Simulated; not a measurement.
The system is TaC.

```
Ta C
1.0
     0.00000    2.22300    2.22300
     2.22300    0.00000    2.22300
     2.22300    2.22300    0.00000
Ta C
1 1
Direct
  0.00000 0.00000 0.00000
  0.50000 0.50000 0.50000
```

Program: an electronic-structure code. Alike in all runs: potentials or basis built-in PAW; cell as given; cutoff (eV) 420.

Problem. Order these runs on this cell by their pressure, lowest first.
A. level HSE06; spin off; k mesh 5 × 5 × 5; smearing fermi-dirac 0.05 eV; points for each segment of the path 4; mesh quality coarse
B. level PBEsol; spin SOC, no magnetisation; k mesh 7 × 7 × 7; smearing fermi-dirac 0.05 eV; points for each segment of the path 14; mesh quality not flagged
C. level PBE; spin off; k mesh 10 × 10 × 10; smearing gaussian 0.011 eV; mesh quality not flagged
D. level RPBE; spin off; k mesh 10 × 10 × 10; smearing fermi-dirac 0.05 eV; points for each segment of the path 14; mesh quality not flagged
E. level LDA; spin SOC, no magnetisation; k mesh 7 × 7 × 7; smearing fermi-dirac 0.05 eV; points for each segment of the path 14; mesh quality not flagged

Solution. E (-7.9 GPa), B (-1.9 GPa), A (0.6 GPa), C (6.6 GPa), D (10.9 GPa).

Caveats: some runs use coarse meshes; the PAW data sets come from PBE, with cores solved anew for the run's functional, which leaves a small shift of forces and pressure (some runs); the thresholds are loose for stress (some runs).

Wall time of the runs with 2 atoms in the input: PBE single point, 0.69 s; RPBE band structure, 1.4 s; LDA band structure with spin-orbit coupling, 5.5 s; PBEsol band structure with spin-orbit coupling, 8.2 s; HSE06 band structure, 64 s. They ran on 2 threads of Arm Neoverse V1. The times give a sense of scale, and aren't a controlled comparison. The hosts were shared, and the program was a development build.
